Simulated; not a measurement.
Crystal: Bi2S2O.

```xyz
10
Lattice="3.9541 0.0000 0.0000 0.0000 3.9541 0.0000 0.0000 0.0000 14.0506" Properties=species:S:1:pos:R:3 pbc="T T T"
Bi    0.0000    1.9771    5.7735
Bi    1.9771    0.0000    8.2771
Bi    1.9771    0.0000    1.8758
Bi    0.0000    1.9771   12.1748
S     1.9771    0.0000    4.3910
S     0.0000    1.9771    9.6596
S     0.0000    1.9771    1.4850
S     1.9771    0.0000   12.5656
O     1.9771    1.9771    7.0253
O     0.0000    0.0000    7.0253
```

The cell comes from a database or a generator and needn't be the stable form of this composition.

Base run:

* Program: an electronic-structure code
* Functional: r2SCAN
* Potentials or basis: built-in PAW
* Cutoff: 500 eV
* Density cutoff: 2000 eV
* k mesh: 6 × 6 × 2
* Occupations: fixed
* Spin: no spin polarisation

Its results: band gap on the k mesh 1.19 eV, direct; pressure 0.2 GPa; largest force 0.092 eV/Å.

Problem. The run is repeated on the same cell with these changes: functional from r2SCAN to LDA; cutoff from 500 eV to 420 eV; density cutoff from 2000 eV to 1680 eV; level from r2scan to lda. What comes out?

Solution. Band gap on the k mesh 0.92 eV, direct; pressure -3.5 GPa; largest force 0.103 eV/Å.

Caveats: the k mesh misses the band edges, so the gap on the mesh is wider than the one along the path; spin-orbit coupling is left out, which as a rule narrows the gap of such compounds by several tenths of an eV; the PAW data sets come from PBE, with cores solved anew for the run's functional, which leaves a small shift of forces and pressure.

Not every run made on this cell is shown here.

Wall-clock times with 10 atoms in the input: LDA band structure, 6.7 s; r2SCAN band structure, 15 s. They ran on 2 threads of AMD EPYC 7R13 (Zen 3). Launch command: `dft run input.yaml --threads 2 --pin off --max-ram 20275MiB --backend cpu --events-out ev --progress --plain --runs-dir out`. Each time covers all that its run computed. The hosts were shared, and the program was a development build.
